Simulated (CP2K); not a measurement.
# ZrO2 in CP2K: the effect of Hubbard term

Crystal: ZrO2.

```
Zr O
1.0
     6.05305    0.00000    0.00000
     3.38962    5.01497    0.00000
    -4.72134   -2.50748    2.83918
Zr O
2 4
Direct
  0.75000 0.25000 0.50000
  0.00000 0.00000 0.00000
  0.54839 0.04839 0.50000
  0.95161 0.45161 0.50000
  0.20161 0.20161 0.00000
  0.79839 0.79839 0.00000
```

Measurements of this composition are mostly on another form, of space group No. 14.

Alike in all runs:

* Program: CP2K 2026.2
* Task: projected density of states
* Functional: PBEsol
* Potentials or basis: GTH_POTENTIALS Zr GTH-PBE-q12, O GTH-PBE-q6; DZVP-MOLOPT-SR-GTH basis
* Density cutoff: 8163 eV
* k mesh: 7 × 7 × 7
* Occupations: fermi-dirac, width 0.05 eV
* Spin: no spin polarisation
* SCF solver: diagonalisation with k points
* Quickstep method: GPW
* EPS_DEFAULT: 1.0E-9
* EPS_SCF: 1.0E-6
* MAX_SCF: 100
* SCF_GUESS: ATOMIC
* k points reduced by the point group: yes
* Mesh centred on Gamma: yes

```tsv
Hubbard term	gap on the mesh (eV)	largest force (eV/Å)
none	3.79	0.13
Zr d U = 2.0 eV	4.27	0.16
Zr d U = 4.0 eV	?	?
Zr d U = 6.0 eV	5.34	0.21
Zr d U = 8.0 eV	5.31	0.23
```

Question: What does the run with Hubbard term Zr d U = 4.0 eV give?

Answer: gap on the mesh 4.78 eV; largest force 0.19 eV/Å.

Worked out: A parabola through the other rows of the gap on the mesh, of slope 0.206 eV per eV there, gives 4.89 eV, against the run's 4.78. A straight line through the other rows of the largest force, of slope 0.0125 eV/Å per eV, gives 0.18 eV/Å, against the run's 0.19.

Caveats: the potentials were made for another functional, which shifts forces and pressure; an odd mesh through Γ misses points on the zone boundary, where band edges often lie; the basis of atomic orbitals isn't converged, which shifts pressures, moduli and gaps; this program's U acts on Mulliken populations of all basis functions of the shell, so it isn't the U of plane-wave codes (some runs); energies scatter by some meV and the pressure isn't listed (some runs).

Run times: 5 timed runs behind this (inputs of 6 atoms) needed 2.1 min of wall time each, on one thread of Arm Neoverse V2. Launch command: `OMP_NUM_THREADS=1 cp2k.psmp -i zro2_pdos.inp -o zro2_pdos.out`. The hosts were shared with other jobs, which can slow a run.
